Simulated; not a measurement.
What a change of settings does to a run on InPt₃

Structure from Materials Project entry mp-20516 (possibly hypothetical), not relaxed further.

First run: DFT, r2SCAN, all-electron PAW with datasets made for the crystal, scalar-relativistic.

Command: `dft run input.yaml --threads 1 --pin off --max-ram 4096MiB --backend cpu --events-out ev --progress --plain --runs-dir out` The run took about 55 s on 1 thread of a shared machine.

```yaml
crystal:
  lattice:
    - [4.0186120833, 0.0, 0.0]
    - [0.0, 4.0186120833, 0.0]
    - [0.0, 0.0, 4.0186120833]
  atoms:
    - { symbol: In, position: [0.0, 0.0, 0.0] }
    - { symbol: Pt, position: [0.0, 0.5, 0.5] }
    - { symbol: Pt, position: [0.5, 0.0, 0.5] }
    - { symbol: Pt, position: [0.5, 0.5, 0.0] }
kpoints:
  mp_grid: { grid: [10, 10, 10] }
  band_path:
    path:
      - [0.0, 0.0, 0.0]
      - [0.0, 0.5, 0.0]
      - [0.5, 0.5, 0.0]
      - [0.0, 0.0, 0.0]
      - [0.5, 0.5, 0.5]
      - [0.0, 0.5, 0.0]
      - [0.5, 0.5, 0.5]
      - [0.5, 0.5, 0.0]
    npoints: 8
scf:
  occupations: { method: fermi_dirac, width: 0.08 }
hamiltonian:
  xc: r2scan
  pseudopotentials: { kind: all_electron, datasets: crystal }
output:
  forces: true
  stress: true
  eigenvalues: true
  efg: { contact_densities: true }
```

Result: converged; pressure -0.58 GPa; 13 SCF iterations.

Spin polarisation is left out, and whether a magnetic state lies lower isn't shown here.

No spin–orbit coupling, which matters for the heavy atoms here.

The input is then changed:

```diff
@@ -10,5 +10,5 @@
     - { symbol: Pt, position: [0.5, 0.5, 0.0] }
 kpoints:
-  mp_grid: { grid: [10, 10, 10] }
+  mp_grid: { grid: [10, 10, 10], shift: [0.5, 0.5, 0.5] }
   band_path:
     path:
@@ -23,5 +23,5 @@
     npoints: 8
 scf:
-  occupations: { method: fermi_dirac, width: 0.08 }
+  occupations: { method: methfessel_paxton, width: 0.15 }
 hamiltonian:
   xc: r2scan
```

(1) What does the second run give?

Answers

(1) It converged; energy at zero smearing +1.9 meV/atom from the first run; pressure -0.67 GPa; 13 SCF iterations.
